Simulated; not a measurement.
# Zn2SeS (P-4m2): a series of runs

One crystal, Zn2SeS, is run at these levels: r2SCAN; tasks: single point, equation of state.

All numbers are computed with an electronic-structure code; they aren't measurements. Logs are shortened: lines on timing, memory, paths and dates and some standing lists are left out, and cuts for length are marked.

### Step 1. The crystal as given

Symmetry: P-4m2, No. 115, tetragonal system. The conventional cell has a = 3.909 Å, b = 3.909 Å, c = 5.522 Å, α = 90.00°, β = 90.00°, γ = 90.00°. Around Se (site symmetry -4m2) lie 4 Zn at 2.44 Å. Zn (site symmetry 2mm) is surrounded by 2 S at 2.35 Å and 2 Se at 2.44 Å. S (site symmetry -4m2) is surrounded by 4 Zn at 2.35 Å.

The cell comes from a database or a generator and needn't be the stable form of this composition.

### Step 2. Single point, r2SCAN, 19.83 Å³/atom (volume scaled by 0.94)

Contents of input.yaml:

```yaml
crystal:
  lattice:
    - [3.829483299, 0.0, 0.0]
    - [0.0, 3.829483299, 0.0]
    - [0.0, 0.0, 5.4093872819]
  atoms:
    - { symbol: Se, position: [0.0, 0.0, 0.5] }
    - { symbol: Zn, position: [0.0, 0.5, 0.23693637] }
    - { symbol: Zn, position: [0.5, 0.0, 0.76306363] }
    - { symbol: S, position: [0.5, 0.5, 0.0] }
hamiltonian:
  xc: r2scan
  pseudopotentials: { kind: paw }
kpoints:
  mp_grid: { grid: [7, 7, 5] }
scf:
  occupations: { method: fermi_dirac, width: 0.05 }
output:
  forces: true
  stress: true
  eigenvalues: true
```

Potentials or basis: built-in PAW.

On the command line:

```sh
$ dft run input.yaml --threads 2 --pin off --max-ram 5632MiB --backend cpu --events-out ev --progress --plain --runs-dir out
```

Standard output:

```text
Warning: RAYON_NUM_THREADS=2 ignored (pool sized by the plan → 2); use --threads N
Engine: dft, aarch64-unknown-linux-gnu
Pseudopotentials: kind: paw
Pseudopotential: Se, paw, valence charge 16, recommended cutoff 500 eV (meta_gga), Se.paw
Pseudopotential: Zn, paw, valence charge 12, recommended cutoff 500 eV (meta_gga), Zn.paw
Pseudopotential: S, paw, valence charge 6, recommended cutoff 500 eV (meta_gga), S.paw
Functional definition: r2SCAN
  parameter k0 = 0.174
  parameter k1 = 0.065
  parameter a1 = 4.9479
  exchange = r2scan_x(k0 = k0, k1 = k1, a1 = a1)
  correlation = r2scan_c
Crystal: 4 atoms, lattice volume = 79.328 Å³
Basis set: ecut = 500 eV, 1963 PW (Γ), exchange–correlation on 120×120×160 points (64 copies of the dense FFT grid, shifted against one another)
Bands: 28, of which v1, the nominal top of the filled ones, is band 23 counted from 1 (22 counted from 0)
Symmetry: 8 space group operations
Space group: P-4m2 (ITA 115), of the structure as read, at distance tolerance 4.3e-5 Å
k-points: 30 of 245 (time reversal used)
Non-local potential: Se, projectors of the file, l = 0: 2, l = 1: 2, l = 2: 3, l = 3: 1
Non-local potential: Zn, projectors of the file, l = 0: 2, l = 1: 2, l = 2: 3, l = 3: 1
Non-local potential: S, projectors of the file, l = 0: 2, l = 1: 2, l = 2: 2
PAW form: soft (Blöchl's): semilocal exchange-correlation on the pseudo side does not see the compensation charge
PAW frozen core: Se, regenerated for the run's functional (the file was generated under x = pbe(κ = 0.804, μ = 0.2195149727645171), c = pbe(β = 0.06672455060314922))
PAW frozen core: Zn, regenerated for the run's functional (the file was generated under x = pbe(κ = 0.804, μ = 0.2195149727645171), c = pbe(β = 0.06672455060314922))
PAW frozen core: S, regenerated for the run's functional (the file was generated under x = pbe(κ = 0.804, μ = 0.2195149727645171), c = pbe(β = 0.06672455060314922))
PAW one-centre angular grid: Se, 590 points (default); XC on 160 Gauss nodes
PAW one-centre angular grid: Zn, 590 points (default); XC on 261 of its mesh's 2673 points in the sphere
PAW one-centre angular grid: S, 302 points (default); XC on 160 Gauss nodes
Initial density: superposition of atomic densities (neutral atoms: chi_scale 0, normalization atom), corrected by the library's trained network
Initial wavefunctions: pseudopotential atomic-orbital guess
Functional: x = r2scan, c = r2scan; τ floored in thin density (d = 2e-4 eV/Å³)
SCF iter   1: F=—  HF=-13038.832496 eV  |F-HF|=—  |Δ(HF+E_count)|=         —  Δρ=1.52e-2  dr2=9.12e-2  dr2_τ=1.52e-2  ethr=1.77e-3  ⟨swp⟩=5.9  Hψ=3933  notcnv=0
preconditioner: auto → Resta (q_TF=auto, 2.491 Å⁻¹)  ε∞=5.3  [insulator: Δε(μ)=2.432 eV  Ē_g=12.028 eV  σ=0.050 eV  W_gap=1.00  n_scr=20 (ndim 8)  ℏωp=25.0 eV  f_vac=0.051  D(μ)=0.00/eV (n_scr^D=0)  ε∞_Penn≈5.3]
SCF iter   2: F=—  HF=-13038.835582 eV  |F-HF|=—  |Δ(HF+E_count)|=   3.09e-3  Δρ=2.19e-3  dr2=3.03e-3  dr2_τ=4.78e-4  ethr=1.98e-4  ⟨swp⟩=2.3  Hψ=1693  notcnv=0  defer=29
SCF iter   3: F=—  HF=-13038.832601 eV  |F-HF|=—  |Δ(HF+E_count)|=   2.98e-3  Δρ=3.21e-3  dr2=4.09e-3  dr2_τ=2.48e-5  ethr=6.58e-6  ⟨swp⟩=2.0  Hψ=1409  notcnv=0  defer=29
SCF iter   4: F=—  HF=-13038.832208 eV  |F-HF|=—  |Δ(HF+E_count)|=   3.92e-4  Δρ=7.74e-4  dr2=3.19e-4  dr2_τ=6.90e-6  ethr=6.58e-6  ⟨swp⟩=2.0  Hψ=1342  notcnv=0  defer=29
SCF iter   5: F=—  HF=-13038.832190 eV  |F-HF|=—  |Δ(HF+E_count)|=   1.87e-5  Δρ=1.72e-4  dr2=2.06e-5  dr2_τ=6.76e-7  ethr=6.93e-7  ⟨swp⟩=2.0  Hψ=1501  notcnv=0  defer=29
SCF iter   6: F=—  HF=-13038.832198 eV  |F-HF|=—  |Δ(HF+E_count)|=   8.60e-6  Δρ=6.62e-5  dr2=4.70e-6  dr2_τ=1.62e-7  ethr=4.49e-8  ⟨swp⟩=2.5  Hψ=1459  notcnv=0  defer=29
SCF iter   7: F=—  HF=-13038.832199 eV  |F-HF|=—  |Δ(HF+E_count)|=   3.40e-7  Δρ=2.35e-5  dr2=3.87e-7  dr2_τ=2.77e-9  ethr=1.02e-8  ⟨swp⟩=2.0  Hψ=1321  notcnv=0  defer=29
SCF iter   8: F=-13038.832199 eV  HF=-13038.832199 eV  |F-HF|=3.81e-9  |Δ(HF+E_count)|=   1.98e-7  Δρ=7.28e-6  dr2=3.39e-8  dr2_τ=4.36e-10  ethr=2.17e-10  ⟨swp⟩=9.3  Hψ=4100  notcnv=0
SCF 1 converged in 8 iterations: F = -13038.832199 eV  dr2 = 3.39e-8
SCF converged after 8 iterations
Free energy (F): -13038.832199 eV
Harris-Foulkes:  -13038.832199 eV  (|F-HF|=3.81e-9)
Internal energy: -13038.832199 eV  (E = F + TS)
E sigma→0 (E₀):  -13038.832199 eV
Fermi energy:    8.263486 eV
--- Per-component energies (eV) ---
  E_band       = -370.024119
  E_kinetic    = 490.472668
  E_local      = -6464.312163  (includes V_loc(G=0)·N_el)
  E_nonlocal   = 668.195141
  E_hartree    = 2923.600756
  E_xc         = -440.056251
  E_vxc        = -310.349960  (∫ρ·V_xc dr)
  E_paw        = -6233.541718  (= ΣΔE_a)
  E_vpaw       = -616.759454  (= ΣTr[D̂ρ^β])
  E_aug_tail   = -0.000312  (compensation charges beyond the density's cutoff)
  E_vtau       = 15.522575  (kinetic-family band-sum trace: ∫τ·v_τ [+ j·A + Jᵃ·Aᵃ] dr)
  E_ewald      = -3980.950545
  E_core_change = -2.239774  (= ΣΔE_core)
  E_smearing   = -0.000000  (= −TS)
  E_closure    = -0.000000  (closes the sum)
  Σ components = -13038.832199   (vs F -13038.832199, Δ=0.00e0)
--- Forces (eV/Å), atoms counted from 1 ---
  atom   1  Se     0.00000000     0.00000000     0.00000000
  atom   2  Zn    -0.00000000     0.00000000    -0.02751774
  atom   3  Zn    -0.00000000     0.00000000     0.02751774
  atom   4  S      0.00000000     0.00000000     0.00000000
  max |Σ_I F_I| component: 2.78e-17 eV/Å
--- Stress (GPa, compression-positive) ---
        5.089989       0.000000      -0.000000
        0.000000       5.089989       0.000000
       -0.000000       0.000000       5.109177
  P = ⅓ Tr σ = 5.0964 GPa (50.964 kbar)
--- Band table (eV; the first three rows and the last of 30) ---
  k-point 0: bands = ["-40.5339", "-40.5339", "-40.5301", "-40.5224", "-40.5147", "-7.2122", "-5.8540", "0.0322", "0.0853", "0.0853", "0.1281", "0.4620", "0.4620", "0.6351", "0.6353", "0.7139", "0.8724", "1.9743", "4.4027", "4.4027", "6.9588", "7.0223", "7.0223", "9.4425", "10.4219", "11.0798", "13.5268", "13.5268"]
  k-point 1: bands = ["-40.5339", "-40.5339", "-40.5301", "-40.5224", "-40.5147", "-7.1041", "-6.0085", "0.0245", "0.1097", "0.1097", "0.1116", "0.4183", "0.4183", "0.6208", "0.6418", "0.7074", "0.7248", "2.4888", "4.5889", "4.5889", "6.1427", "6.7154", "6.7154", "10.2316", "10.7426", "11.2850", "13.0356", "14.0073"]
  k-point 2: bands = ["-40.5339", "-40.5339", "-40.5301", "-40.5224", "-40.5147", "-6.8084", "-6.3772", "0.0129", "0.0803", "0.1724", "0.1724", "0.3254", "0.3254", "0.5810", "0.6314", "0.6567", "0.6925", "3.5510", "4.8210", "5.0461", "5.0461", "6.0850", "6.0850", "11.0340", "11.6407", "11.7775", "12.1942", "15.2116"]
  k-point 29: bands = ["-40.5341", "-40.5341", "-40.5297", "-40.5215", "-40.5149", "-5.9877", "-5.7857", "0.1978", "0.2004", "0.3496", "0.4091", "0.5274", "0.5557", "0.6326", "0.6426", "0.9408", "1.0140", "1.9203", "2.0372", "3.4925", "3.8065", "4.3958", "4.5592", "12.0406", "12.5566", "13.1377", "13.6005", "14.7669"]
```

Wall time 9.4 s (2 threads of Arm Neoverse V1, shared host); peak memory 0.49 GiB.

Results:

* Free energy: -13038.8322 eV
* Pressure: 5.1 GPa
* Largest force: 0.028 eV/Å
* Band gap on the k mesh: 2.42 eV, direct

Caveat: odd divisions of the mesh miss points on the zone boundary, where band edges often lie, so the gap on the mesh can be too wide; the PAW data sets come from PBE, with cores solved anew for the run's functional, which leaves a small shift of forces and pressure.

### Step 3. Single point, r2SCAN, 20.25 Å³/atom (volume scaled by 0.96)

input.yaml: that of step 2 with these lines changed.

```diff
@@ -2,5 +2,5 @@
   lattice:
-    - [3.829483299, 0.0, 0.0]
-    - [0.0, 3.829483299, 0.0]
-    - [0.0, 0.0, 5.4093872819]
+    - [3.8564523798, 0.0, 0.0]
+    - [0.0, 3.8564523798, 0.0]
+    - [0.0, 0.0, 5.4474828136]
   atoms:
```

Potentials or basis: built-in PAW.

On the command line:

```sh
$ dft run input.yaml --threads 2 --pin off --max-ram 5632MiB --backend cpu --events-out ev --progress --plain --runs-dir out
```

Wall time 9.1 s (2 threads of Arm Neoverse V1, shared host); peak memory 0.49 GiB.

It converged, with:

- Free energy: -13038.8758 eV
- Pressure: 3.2 GPa
- Largest force: 0.015 eV/Å
- Band gap on the k mesh: 2.34 eV, direct

Caveat: odd divisions of the mesh miss points on the zone boundary, where band edges often lie, so the gap on the mesh can be too wide; the PAW data sets come from PBE, with cores solved anew for the run's functional, which leaves a small shift of forces and pressure.

### Step 4. Single point, r2SCAN, 20.68 Å³/atom (volume scaled by 0.98)

input.yaml: that of step 3 with these lines changed.

```diff
@@ -2,5 +2,5 @@
   lattice:
-    - [3.8564523798, 0.0, 0.0]
-    - [0.0, 3.8564523798, 0.0]
-    - [0.0, 0.0, 5.4474828136]
+    - [3.8830494435, 0.0, 0.0]
+    - [0.0, 3.8830494435, 0.0]
+    - [0.0, 0.0, 5.4850528479]
   atoms:
```

On the command line:

```sh
$ dft run input.yaml --threads 2 --pin off --max-ram 5632MiB --backend cpu --events-out ev --progress --plain --runs-dir out
```

It took 10 s on 2 threads of Arm Neoverse V1, shared host; peak memory 0.51 GiB.

It converged, with:

```yaml
Free_energy: -13038.9007 eV
Pressure: 1.5 GPa
Largest_force: 0.003 eV/Å
Band_gap_on_the_k_mesh: 2.25 eV, direct
```

Caveat: odd divisions of the mesh miss points on the zone boundary, where band edges often lie, so the gap on the mesh can be too wide; the PAW data sets come from PBE, with cores solved anew for the run's functional, which leaves a small shift of forces and pressure.

### Step 5. Single point, r2SCAN, 21.10 Å³/atom

input.yaml: that of step 4 with these lines changed.

```diff
@@ -2,5 +2,5 @@
   lattice:
-    - [3.8830494435, 0.0, 0.0]
-    - [0.0, 3.8830494435, 0.0]
-    - [0.0, 0.0, 5.4850528479]
+    - [3.90928706, 0.0, 0.0]
+    - [0.0, 3.90928706, 0.0]
+    - [0.0, 0.0, 5.52211514]
   atoms:
```

On the command line:

```sh
$ dft run input.yaml --threads 2 --pin off --max-ram 5632MiB --backend cpu --events-out ev --progress --plain --runs-dir out
```

It took 11 s on 2 threads of Arm Neoverse V1, shared host; peak memory 0.5 GiB.

The run converged. Its results:

```
Free energy            : -13038.9087 eV
Pressure               : 0.0 GPa
Largest force          : 0.007 eV/Å
Band gap on the k mesh : 2.17 eV, direct
```

Caveat: odd divisions of the mesh miss points on the zone boundary, where band edges often lie, so the gap on the mesh can be too wide; the PAW data sets come from PBE, with cores solved anew for the run's functional, which leaves a small shift of forces and pressure.

### Step 6. Single point, r2SCAN, 21.52 Å³/atom (volume scaled by 1.02)

input.yaml: that of step 5 with these lines changed.

```diff
@@ -2,5 +2,5 @@
   lattice:
-    - [3.90928706, 0.0, 0.0]
-    - [0.0, 3.90928706, 0.0]
-    - [0.0, 0.0, 5.52211514]
+    - [3.9351771328, 0.0, 0.0]
+    - [0.0, 3.9351771328, 0.0]
+    - [0.0, 0.0, 5.5586865047]
   atoms:
```

Potentials or basis: built-in PAW.

On the command line:

```sh
$ dft run input.yaml --threads 2 --pin off --max-ram 5632MiB --backend cpu --events-out ev --progress --plain --runs-dir out
```

Wall time 11 s (2 threads of Arm Neoverse V1, shared host); peak memory 0.5 GiB.

The run converged. Its results:

```yaml
Free_energy: -13038.9016 eV
Pressure: -1.3 GPa
Largest_force: 0.017 eV/Å
Band_gap_on_the_k_mesh: 2.08 eV, direct
```

Caveat: odd divisions of the mesh miss points on the zone boundary, where band edges often lie, so the gap on the mesh can be too wide; the PAW data sets come from PBE, with cores solved anew for the run's functional, which leaves a small shift of forces and pressure.

### Step 7. Single point, r2SCAN, 21.94 Å³/atom (volume scaled by 1.04)

input.yaml: that of step 6 with these lines changed.

```diff
@@ -2,5 +2,5 @@
   lattice:
-    - [3.9351771328, 0.0, 0.0]
-    - [0.0, 3.9351771328, 0.0]
-    - [0.0, 0.0, 5.5586865047]
+    - [3.9607309471, 0.0, 0.0]
+    - [0.0, 3.9607309471, 0.0]
+    - [0.0, 0.0, 5.5947828831]
   atoms:
```

On the command line:

```sh
$ dft run input.yaml --threads 2 --pin off --max-ram 5632MiB --backend cpu --events-out ev --progress --plain --runs-dir out
```

It took 11 s on 2 threads of Arm Neoverse V1, shared host; peak memory 0.51 GiB.

It converged, with:

- Free energy: -13038.8809 eV
- Pressure: -2.6 GPa
- Largest force: 0.025 eV/Å
- Band gap on the k mesh: 2.00 eV, direct

Caveat: odd divisions of the mesh miss points on the zone boundary, where band edges often lie, so the gap on the mesh can be too wide; the PAW data sets come from PBE, with cores solved anew for the run's functional, which leaves a small shift of forces and pressure.

### Step 8. Single point, r2SCAN, 22.36 Å³/atom (volume scaled by 1.06)

input.yaml: that of step 7 with these lines changed.

```diff
@@ -2,5 +2,5 @@
   lattice:
-    - [3.9607309471, 0.0, 0.0]
-    - [0.0, 3.9607309471, 0.0]
-    - [0.0, 0.0, 5.5947828831]
+    - [3.9859592129, 0.0, 0.0]
+    - [0.0, 3.9859592129, 0.0]
+    - [0.0, 0.0, 5.6304194036]
   atoms:
@@ -21 +21,5 @@
   eigenvalues: true
+  write_density: true
+  write_potential: true
+  elf: true
+  volumetric_format: npy
```

On the command line:

```sh
$ dft run input.yaml --threads 2 --pin off --max-ram 5632MiB --backend cpu --events-out ev --progress --plain --runs-dir out
```

Run time: 14 s. Hardware: 2 threads of Arm Neoverse V1, shared host; peak memory 0.51 GiB.

Results (log left out):

| Item | Value |
| --- | --- |
| Free energy | -13038.8481 eV |
| Pressure | -3.7 GPa |
| Largest force | 0.033 eV/Å |
| Band gap on the k mesh | 1.92 eV, direct |

Caveat: odd divisions of the mesh miss points on the zone boundary, where band edges often lie, so the gap on the mesh can be too wide; the PAW data sets come from PBE, with cores solved anew for the run's functional, which leaves a small shift of forces and pressure.

### Step 9. Equation of state, r2SCAN

Potentials or basis: built-in PAW.

No new run: the results of the series are fitted here.

What came out:

```yaml
Equilibrium_volume: 21.10 Å³/atom
Bulk_modulus_at_fixed_shape_and_positions: 72 GPa
Pressure_derivative_of_the_bulk_modulus: 4.4
```

Energy against volume, from the lowest point:
```tsv
volume (Å³/atom)	energy (meV/atom)
19.832	19.12
20.254	8.22
20.676	2.01
21.098	0.00
21.520	1.77
21.942	6.94
22.364	15.15
```

Caveat: the cell was scaled at fixed shape and fractional positions, which overstates the stiffness of a crystal with free parameters, most of all of layers and chains; the PAW data sets were made with another functional, which shifts forces and pressure a little.
